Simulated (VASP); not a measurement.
Crystal: LaMnSbO.

```
La Mn Sb O
1.0
     4.32007    0.00000    0.00000
     0.00000    4.32007    0.00000
     0.00000    0.00000    9.72945
La Mn Sb O
2 2 2 2
Direct
  0.00000 0.50000 0.88575
  0.50000 0.00000 0.11425
  0.00000 0.00000 0.50000
  0.50000 0.50000 0.50000
  0.50000 0.00000 0.68878
  0.00000 0.50000 0.31122
  0.50000 0.50000 0.00000
  0.00000 0.00000 0.00000
```

The cell is a database's computed one.

Base run:

| Item | Value |
| --- | --- |
| Program | VASP 6.6.1 |
| Functional | PBEsol |
| Potentials or basis | VASP PAW PBE potentials, release 64 (La, Mn_pv, Sb, O) |
| Cutoff | 520 eV |
| k mesh | 8 × 8 × 4 |
| Occupations | fermi-dirac, width 0.05 eV |
| Spin | collinear spin, ferromagnetic start |
| Starting moments | [0.0, 0.0, 5.0, 5.0, 0.0, 0.0, 0.0, 0.0] μB |

Its results: band gap on the k mesh none (metal or under the smearing width); pressure -6.8 GPa; largest force 0.984 eV/Å.

**Question.** After a change of settings the same cell gave: band gap on the k mesh none (metal or under the smearing width); pressure -14.0 GPa; largest force 2.576 eV/Å. Which change was it?
A. moments at the start from [0.0, 0.0, 5.0, 5.0, 0.0, 0.0, 0.0, 0.0] to [0.0, 0.0, 5.0, -5.0, 0.0, 0.0, 0.0, 0.0; hubbard terms from none to Mn d U = 3.9 eV
B. spin from collinear spin, ferromagnetic start to no spin polarisation
C. hubbard terms from none to Mn d U = 6 eV

**Answer.** B.

Caveats: the PAW data sets were made with another functional, which shifts forces and pressure a little; semilocal functionals often make such compounds metallic where correlation or magnetic order opens a gap, which also shifts bond lengths.

Time and hardware: 5 timed runs behind this (inputs of 8 atoms) needed 9.6 to 16 min of wall time each (median 14 min), on one MPI rank of Intel Xeon 6975P-C (Granite Rapids). Launch command: `mpirun -np 1 vasp_std > vasp.out`. The hosts were shared with other jobs, which can slow a run.
